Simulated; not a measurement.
Crystal: Cu2Te.

```
Te Cu
1.0
     4.30401    0.00000    0.00000
    -2.15201    3.72739    0.00000
     0.00000    0.00000    8.52348
Te Cu
2 4
Direct
  0.00000 0.00000 0.73381
  0.00000 0.00000 0.26619
  0.66667 0.33333 0.84805
  0.33333 0.66667 0.84805
  0.33333 0.66667 0.15195
  0.66667 0.33333 0.15195
```

The cell is a database's computed one.

| Item | Value |
| --- | --- |
| Program | unnamed code |
| Task | relaxation of cell and atoms |
| Functional | PBEsol |
| Potentials or basis | built-in PAW |
| Cutoff | 420 eV (not typed: the program's choice for these potentials) |
| k mesh | 7 × 7 × 3 |
| Occupations | fermi-dirac, width 0.05 eV |
| Spin | no spin polarisation |

At the start: volume 22.79 Å³/atom.

**Question.** How do energy, volume and symmetry change on relaxing?

**Answer.** It ends after 6 steps and the volume is 22.06 Å³/atom (-3.2 %); space group P6/mmm (No. 191, to 0.05 Å).

The path:
```
step  energy change (eV)  largest force (eV/Å)  volume (Å³)
   1              0.0000                0.2691       136.74
   2             -0.0736                0.1554       133.85
   3             -0.0893                0.0709       131.72
   4             -0.0911                0.0015       132.15
   5             -0.0911                0.0009       132.39
   6             -0.0893                0.0008       132.39
```

Final structure:
```
Te Cu
1.0
     4.21029    0.00000    0.00000
    -2.10515    3.64622    0.00000
     0.00000    0.00000    8.62362
Te Cu
2 4
Direct
  0.00000 0.00000 0.73779
  0.00000 0.00000 0.26221
  0.66667 0.33333 0.85502
  0.33333 0.66667 0.85502
  0.33333 0.66667 0.14498
  0.66667 0.33333 0.14498
```

Caveat: the plane-wave basis is chosen anew once the cell has moved, so the energies of steps on either side of that aren't comparable; this functional lacks dispersion, which binds the layers, so the pressure and a relaxed spacing across them are unreliable; the PAW data sets come from PBE, with cores solved anew for the run's functional, which leaves a small shift of forces and pressure.

The PBEsol cell relaxation behind this (6 atoms in its input) took 23 s of wall time on 2 threads of Intel Xeon Platinum 8375C (Ice Lake), with a peak memory of 0.55 GiB. Launch command: `dft run input.yaml --threads 2 --pin off --max-ram 5632MiB --backend cpu --events-out ev --progress --plain --runs-dir out`. The host was shared, and the program was a development build.
